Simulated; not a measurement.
Predict the output of the script below (the DFT code, driven from Python).

Script `plan.py`:
```python
import dft

structure = (
    dft.Lattice.of([6.264912, -1.536247, 0.0], [6.264912, 1.536247, 0.0], [-6.219299, 0.0, 7.832781])
    .atom("Li", [0.875379, 0.875379, 0.126513])
    .atom("Li", [0.12462, 0.12462, 0.873487])
    .atom("Li", [0.622977, 0.622977, 0.37503])
    .atom("Li", [0.377023, 0.377023, 0.62497])
    .atom("Mn", [0.5, 0.5, 0.0], moment=4)
    .atom("Mn", [0.749252, 0.749252, 0.748429], moment=-4)
    .atom("Mn", [0.250748, 0.250748, 0.251571], moment=4)
    .atom("Co", [0.0, 0.0, 0.5], moment=-2.5)
    .atom("O", [0.819747, 0.819747, 0.433685])
    .atom("O", [0.180254, 0.180254, 0.566315])
    .atom("O", [0.569306, 0.569306, 0.682914])
    .atom("O", [0.430694, 0.430694, 0.317086])
    .atom("O", [0.318935, 0.318935, 0.933049])
    .atom("O", [0.681065, 0.681065, 0.066951])
    .atom("O", [0.06962, 0.06962, 0.185196])
    .atom("O", [0.93038, 0.93038, 0.814804])
)

calc = (
    structure.calculation()
    .hubbard("Co", "d", u_eff=6.0)
    .spin("collinear")
    .functional("lda")
    .hubbard("Mn", "d", u_eff=2.0)
    .scf(max_iterations=80)
    .occupations("methfessel_paxton")
    .basis(16 * dft.Ha)
    .kpoints(6, 6, 3)
    .mixing("broyden", preconditioner="none")
)
session = calc.session()
print("features:", ", ".join(session.active_features))
print("SCF threshold (eV):", session.dr2_threshold)
planned = session.plan(dry_run=True)
told = planned.describe()
for name in ("ecut_ev", "ecutrho_ev", "n_bands", "nominal_top_band", "n_pw_range", "fft_dense", "fft_smooth", "n_sym_ops", "cell_volume_ang3"):
    print(f"{name:18s} {told[name]}")
print("irreducible k-points and weights")
for k, weight in zip(told.kpoints_frac, told.kweights):
    print(f"  {k[0]:8.4f} {k[1]:8.4f} {k[2]:8.4f}  {weight:.5f}")
```

Running `python plan.py` prints:
```text
features: AnyPaw, Paw, LdaXc, Hubbard, HubbardAllElectronProjectors, FractionalOccupations, MethfesselPaxtonSmearing, CollinearSpin
SCF threshold (eV): 1e-07
ecut_ev            435.382179935808
ecutrho_ev         1741.528719743232
n_bands            85
nominal_top_band   61
n_pw_range         [3096, 3148]
fft_dense          [24, 45, 60]
fft_smooth         [24, 45, 60]
n_sym_ops          2
cell_volume_ang3   150.7724536775336
irreducible k-points and weights
    0.0000   0.0000   0.0000  0.00926
    0.0000   0.0000   0.3333  0.01852
    0.0000   0.1667   0.0000  0.03704
    0.0000   0.1667   0.3333  0.03704
    0.0000   0.1667  -0.3333  0.03704
    0.0000   0.3333   0.0000  0.03704
    0.0000   0.3333   0.3333  0.03704
    0.0000   0.3333  -0.3333  0.03704
    0.0000  -0.5000   0.0000  0.01852
    0.0000  -0.5000   0.3333  0.03704
    0.1667   0.1667   0.0000  0.01852
    0.1667   0.1667   0.3333  0.01852
    0.1667   0.1667  -0.3333  0.01852
    0.1667   0.3333   0.0000  0.03704
    0.1667   0.3333   0.3333  0.03704
    0.1667   0.3333  -0.3333  0.03704
    0.1667  -0.5000   0.0000  0.03704
    0.1667  -0.5000   0.3333  0.03704
    0.1667  -0.5000  -0.3333  0.03704
    0.1667  -0.3333   0.0000  0.03704
    0.1667  -0.3333   0.3333  0.03704
    0.1667  -0.3333  -0.3333  0.03704
    0.1667  -0.1667   0.0000  0.01852
    0.1667  -0.1667   0.3333  0.03704
    0.3333   0.3333   0.0000  0.01852
    0.3333   0.3333   0.3333  0.01852
    0.3333   0.3333  -0.3333  0.01852
    0.3333  -0.5000   0.0000  0.03704
    0.3333  -0.5000   0.3333  0.03704
    0.3333  -0.5000  -0.3333  0.03704
    0.3333  -0.3333   0.0000  0.01852
    0.3333  -0.3333   0.3333  0.03704
   -0.5000  -0.5000   0.0000  0.00926
   -0.5000  -0.5000   0.3333  0.01852
```

The structure comes from a database and needn't be a stable phase.

Run time: the run behind this (16 atoms in its input) took 1.3 s on one thread of Arm Neoverse N1. The host was shared, and the program was a development build.
